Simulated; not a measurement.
The following input was run with an electronic-structure code.

```yaml
crystal:
  lattice:
    - [-5.886152, -0.044199, -2.820614]
    - [2.957835, 5.123187, -2.772725]
    - [2.904524, -5.119249, -2.820055]
  atoms:
    - { symbol: Ta, position: [0.6548729236, 0.3218437184, 0.4908929083] }
    - { symbol: Ta, position: [0.4947423406, 0.1674269565, 0.8411863527] }
    - { symbol: Ta, position: [0.0222698849, 0.167455908, 0.3137579613] }
    - { symbol: Ta, position: [0.4798090453, 0.6568273021, 0.3272961091] }
    - { symbol: Ta, position: [0.8450545142, 0.0130659436, 0.6809320731] }
    - { symbol: Ta, position: [0.662894986, 0.8395667283, 0.001313691] }
    - { symbol: Ta, position: [0.3346331981, 0.4953018774, 0.6730962925] }
    - { symbol: Ta, position: [0.1708065177, 0.8314963845, 0.5009333162] }
    - { symbol: Ta, position: [0.8349658149, 0.5033230855, 0.1651288802] }
    - { symbol: Ta, position: [0.0087017086, 0.6779764314, 0.856191257] }
    - { symbol: "N", position: [0.999982644, 0.4979877423, 0.5046757979] }
    - { symbol: "N", position: [0.6890959615, 0.1736096289, 0.1646505115] }
    - { symbol: "N", position: [0.8127169794, 0.3401295255, 0.8249182399] }
    - { symbol: "N", position: [0.3412071432, 0.3453056823, 0.3529122209] }
    - { symbol: "N", position: [0.8311687538, 0.836771427, 0.3359994651] }
    - { symbol: "N", position: [0.5099526022, 0.5065430475, 0.0016418744] }
    - { symbol: "N", position: [0.1712540994, 0.161262258, 0.6470063759] }
    - { symbol: "N", position: [0.9829546187, 0.989473857, 0.994636707] }
    - { symbol: "N", position: [0.6687346311, 0.6673256157, 0.6672894771] }
    - { symbol: "N", position: [0.5110312023, 0.9946988824, 0.5231923013] }
    - { symbol: "N", position: [0.1569121457, 0.6675536774, 0.1789952209] }
    - { symbol: "N", position: [0.3344128909, 0.8283241023, 0.8259828927] }
basis:
  ecutwfc: 420
kpoints:
  mp_grid: { grid: [6, 6, 6] }
hamiltonian:
  xc: pbe
scf:
  occupations: { method: gaussian, width: 0.1 }
  n_extra_bands: 11
output:
  forces: true
  stress: true
  eigenvalues: true
  populations: true
  dos:
    method: { smearing: { sigma: 0.1, scheme: gaussian } }
    projected: true
    de: 0.02
  write_density: true
  write_potential: true
  elf: true
  volumetric_format: npy
```

Command:
```bash
dft run input.yaml --threads 4 --pin off --max-ram 9216MiB --backend cpu --events-out ev --progress --plain --runs-dir out
```

All numbers below come from DFT PBE, scalar-relativistic, plane waves, PAW.

From the run's log, abridged:

```
scf.n_extra_bands = 11 over 95 filled bands (N_el = 190.0): the run solves 106 bands
Pseudopotentials: kind: paw
Pseudopotential: Ta, paw, valence charge 13, recommended cutoff 420 eV (normal)
Pseudopotential: N, paw, valence charge 5, recommended cutoff 420 eV (normal)
Functional definition: PBE
Crystal: 22 atoms, lattice volume = 253.259 Å³
Basis set: ecut = 420 eV, 4931 PW (Γ), exchange–correlation on 90×90×90 points (8 copies of the dense FFT grid, shifted against one another)
Bands: 106, of which v1, the nominal top of the filled ones, is band 95 counted from 1 (94 counted from 0)
Symmetry: 1 space group operations
Space group: P1 (ITA 1), of the structure as read, at distance tolerance 6.3e-5 Å
k-points: 112 of 216 (time reversal used)
Initial density: superposition of atomic densities (neutral atoms: chi_scale 0, normalization atom), corrected by the library's trained network
Initial wavefunctions: pseudopotential atomic-orbital guess
Functional: x = pbe(κ = 0.804, μ = 0.21951497), c = pbe(β = 0.06672455)
SCF iter   1: F=—  HF=-103952.442810 eV  |F-HF|=—  |Δ(HF+E_count)|=         —  Δρ=1.17e-2  dr2=4.81e-1  ethr=1.77e-3  ⟨swp⟩=6.0  Hψ=48067  notcnv=0
SCF iter   2: F=—  HF=-103952.406526 eV  |F-HF|=—  |Δ(HF+E_count)|=   3.63e-2  Δρ=5.49e-3  dr2=1.77e-1  ethr=2.53e-4  ⟨swp⟩=3.9  Hψ=30038  notcnv=0  defer=581
SCF iter   3: F=—  HF=-103952.378994 eV  |F-HF|=—  |Δ(HF+E_count)|=   2.75e-2  Δρ=2.25e-3  dr2=3.33e-2  ethr=9.33e-5  ⟨swp⟩=2.0  Hψ=20663  notcnv=0  defer=581
SCF iter   4: F=—  HF=-103952.374930 eV  |F-HF|=—  |Δ(HF+E_count)|=   4.06e-3  Δρ=1.19e-3  dr2=4.75e-3  ethr=1.75e-5  ⟨swp⟩=2.0  Hψ=17309  notcnv=0  defer=581
SCF iter   5: F=—  HF=-103952.374134 eV  |F-HF|=—  |Δ(HF+E_count)|=   7.96e-4  Δρ=3.08e-4  dr2=2.81e-4  ethr=2.50e-6  ⟨swp⟩=2.0  Hψ=17464  notcnv=0  defer=581
SCF iter   6: F=—  HF=-103952.374198 eV  |F-HF|=—  |Δ(HF+E_count)|=   6.48e-5  Δρ=1.03e-4  dr2=3.66e-5  ethr=1.48e-7  ⟨swp⟩=2.0  Hψ=17313  notcnv=0  defer=581
SCF iter   7: F=—  HF=-103952.374131 eV  |F-HF|=—  |Δ(HF+E_count)|=   6.70e-5  Δρ=3.22e-5  dr2=2.90e-6  ethr=1.93e-8  ⟨swp⟩=2.0  Hψ=16751  notcnv=0  defer=581
SCF iter   8: F=—  HF=-103952.374132 eV  |F-HF|=—  |Δ(HF+E_count)|=   4.26e-7  Δρ=1.11e-5  dr2=4.58e-7  ethr=1.53e-9  ⟨swp⟩=2.0  Hψ=20214  notcnv=0  defer=581
SCF iter   9: F=-103952.374132 eV  HF=-103952.374132 eV  |F-HF|=4.82e-8  |Δ(HF+E_count)|=   2.37e-8  Δρ=5.10e-6  dr2=7.88e-8  ethr=5.26e-11  ⟨swp⟩=19.5  Hψ=98722  notcnv=0
SCF 1 converged in 9 iterations: F = -103952.374132 eV  dr2 = 7.88e-8
SCF converged after 9 iterations
Free energy (F): -103952.374132 eV
Harris-Foulkes:  -103952.374132 eV  (|F-HF|=4.82e-8)
Internal energy: -103952.345148 eV  (E = F + TS)
E sigma→0 (E₀):  -103952.359640 eV
Entropy (-TS):   -0.028984 eV (-1.317 meV/atom)
Fermi energy:    17.077460 eV
--- Per-component energies (eV) ---
  E_band       = -936.909495
  E_kinetic    = 5239.680103
  E_local      = -8617.353673  (includes V_loc(G=0)·N_el)
  E_nonlocal   = 690.223771
  E_hartree    = 3040.628641
  E_xc         = -2913.440152
  E_vxc        = -2967.829783  (∫ρ·V_xc dr)
  E_paw        = -85495.319632  (= ΣΔE_a)
  E_vpaw       = -1362.889050  (= ΣTr[D̂ρ^β])
  E_aug_tail   = 0.002683  (compensation charges beyond the density's cutoff)
  E_ewald      = -15896.766889
  E_smearing   = -0.028984  (= −TS)
--- Forces (eV/Å), atoms counted from 1 ---
  atom   1  Ta    -0.04260852    -0.21552980    -0.00803629
  atom   2  Ta     0.07640961    -0.04814003    -0.00118466
  atom   3  Ta     0.13146973    -0.07593496     0.00989338
  atom   4  Ta     0.06135927    -0.02528813     0.10360371
  atom   5  Ta     0.17177942     0.11549807     0.00697118
  atom   6  Ta     0.00518133    -0.06606067     0.10049928
  atom   7  Ta     0.05853682     0.02763421    -0.09830489
  atom   8  Ta     0.01175229     0.02695043    -0.07776631
  atom   9  Ta    -0.02046132    -0.02293682     0.07151301
  atom  10  Ta     0.05850685    -0.03104411    -0.10226074
  atom  11  N      0.01676897     0.02735940     0.00379837
  atom  12  N      0.03321499     0.15924579    -0.07235735
  atom  13  N     -0.02321217     0.01292888     0.05667523
  atom  14  N     -0.05503428     0.13110802    -0.03174198
  atom  15  N     -0.02041442    -0.02151318    -0.01039285
  atom  16  N     -0.07725289     0.09125460    -0.03839585
  atom  17  N     -0.12867701    -0.09998069     0.07655376
  atom  18  N     -0.14008839    -0.01765010     0.02424890
  atom  19  N      0.01607564     0.00372440     0.00031220
  atom  20  N     -0.01866041     0.01480652    -0.05522120
  atom  21  N     -0.00301964    -0.00646535     0.00141514
  atom  22  N     -0.11157010     0.02000184     0.04017992
--- Stress (GPa, compression-positive) ---
       -0.024715       0.193532       0.057369
        0.193532       0.216962       0.115839
        0.057368       0.115839      -0.619934
  P = ⅓ Tr σ = -0.1426 GPa (-1.426 kbar)
--- Band table (eV; the first three rows and the last of 112) ---
  k-point 0: bands = ["-51.5140", "-51.4144", "-51.3076", "-51.3033", "-51.0876", "-51.0682", "-51.0583", "-51.0458", "-51.0453", "-51.0219", "-18.3961", "-18.3176", "-18.3090", "-18.2810", "-18.2179", "-18.1358", "-18.0878", "-18.0628", "-18.0305", "-18.0248", "-17.9912", "-17.9176", "-17.9065", "-17.8823", "-17.8433", "-17.8166", "-17.7245", "-17.6996", "-17.6436", "-17.6082", "-17.5911", "-17.5864", "-17.5244", "-17.4841", "-17.4813", "-17.4193", "-17.3458", "-17.3245", "-17.3146", "-17.2623", "0.0727", "1.8672", "1.9631", "2.0839", "2.1066", "2.1492", "2.2618", "2.2813", "2.4642", "2.5927", "2.6098", "2.7829", "9.4161", "9.6995", "9.8955", "10.0813", "10.0949", "10.5237", "10.6220", "10. ...
  k-point 1: bands = ["-51.5140", "-51.4143", "-51.3073", "-51.3036", "-51.0881", "-51.0700", "-51.0571", "-51.0457", "-51.0442", "-51.0222", "-18.3868", "-18.3508", "-18.3023", "-18.2861", "-18.2717", "-18.1505", "-18.0797", "-18.0577", "-18.0387", "-17.9687", "-17.9270", "-17.9183", "-17.8964", "-17.8913", "-17.8325", "-17.8066", "-17.7248", "-17.7051", "-17.6475", "-17.6041", "-17.5901", "-17.5739", "-17.5246", "-17.4908", "-17.4723", "-17.4214", "-17.3540", "-17.3378", "-17.3280", "-17.2929", "0.1730", "1.7734", "1.8948", "1.9932", "2.1539", "2.1982", "2.2657", "2.3098", "2.4347", "2.5790", "2.6417", "2.7939", "9.4740", "9.7192", "9.8982", "9.9914", "10.2101", "10.3626", "10.4608", "10.6 ...
  k-point 2: bands = ["-51.5139", "-51.4142", "-51.3065", "-51.3043", "-51.0893", "-51.0726", "-51.0557", "-51.0457", "-51.0415", "-51.0229", "-18.4121", "-18.3668", "-18.3522", "-18.2671", "-18.2538", "-18.1801", "-18.1095", "-18.0673", "-18.0335", "-17.9657", "-17.9295", "-17.9004", "-17.8301", "-17.8070", "-17.7896", "-17.7486", "-17.7275", "-17.7108", "-17.6554", "-17.6048", "-17.5796", "-17.5485", "-17.5260", "-17.4962", "-17.4617", "-17.4383", "-17.4184", "-17.3762", "-17.3508", "-17.3295", "0.4467", "1.4179", "1.8667", "1.9629", "2.1571", "2.2271", "2.2861", "2.3118", "2.4168", "2.5801", "2.6794", "2.8125", "9.6433", "9.8046", "9.9164", "9.9931", "10.1235", "10.1848", "10.4884", "10.5 ...
  k-point 111: bands = ["-51.5138", "-51.4139", "-51.3059", "-51.3045", "-51.0920", "-51.0716", "-51.0637", "-51.0429", "-51.0292", "-51.0290", "-18.4860", "-18.3448", "-18.2918", "-18.2207", "-18.2125", "-18.1456", "-18.0738", "-18.0658", "-18.0653", "-17.9559", "-17.9322", "-17.9261", "-17.8825", "-17.8782", "-17.7879", "-17.7415", "-17.6942", "-17.6732", "-17.6496", "-17.6103", "-17.5750", "-17.5642", "-17.5514", "-17.5169", "-17.5012", "-17.4616", "-17.4473", "-17.3910", "-17.3088", "-17.2915", "1.3916", "1.4490", "1.4783", "1.5578", "1.9205", "2.0390", "2.2297", "2.2693", "2.3733", "2.6083", "2.8091", "2.8845", "8.7559", "10.2493", "10.3488", "10.3841", "10.8197", "10.8334", "11.0170",  ...
--- Löwdin populations: 22 sites ---
  site symbol q [e]
     0     Ta     12.1065
     1     Ta     11.9626
     2     Ta     11.9801
     3     Ta     12.0308
     4     Ta     12.1064
     5     Ta     12.1068
     6     Ta     12.1072
     7     Ta     12.1024
     8     Ta     12.1023
     9     Ta     12.0306
    10      N      5.7174
    11      N      5.7236
    12      N      5.7003
    13      N      5.6663
    14      N      5.7174
    15      N      5.7205
    16      N      5.7235
    17      N      5.6664
    18      N      5.6878
    19      N      5.7004
    20      N      5.7266
    21      N      5.7206
  spilling = 0.004701 (of n_electrons = 190.000000)
```

The calculation finished and met its thresholds.

It took 47 s on 4 threads of AMD EPYC 9R45 96-Core Processor (Zen 5), with other jobs on the host, peak memory 2.3 GiB.

Spin-orbit coupling is left out, which matters for the bands of heavy elements.